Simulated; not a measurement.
Method: DFT PBE, scalar-relativistic, plane waves, PAW.

Cutoff 420 eV; k points 8×8×10 on the computed 4-atom cell (Γ-centred); Gaussian smearing, width 0.10 eV; no spin polarisation.

Structure with the computed forces (eV/Å) in the last three columns:

```xyz
4
Lattice="2.6231 -6.2153 0.1745 2.6231 6.2153 -0.1745 0.0000 -0.1256 4.0804" Properties=species:S:1:pos:R:3:forces:R:3 pbc="T T T" pressure_GPa=0.14
Ba    2.6546   -4.4777    3.1302   -0.1230   -0.3240    0.3420
Ba    2.6546    4.3520    0.9502   -0.1230    0.3240   -0.3420
Ge    2.5916   -0.8666    3.0018    0.1230   -0.3040    0.5750
Ge    2.5916    0.7410    1.0787    0.1230    0.3040   -0.5750
```

Stress tensor (GPa, compression positive):

```
-1.59  0.00  0.00
 0.00 -0.77  0.25
 0.00  0.25  2.77
```

Run time: the PBE single point behind this (4 atoms in its input) took 3.2 min of wall time on one thread (processor not recorded). The program was a development build.
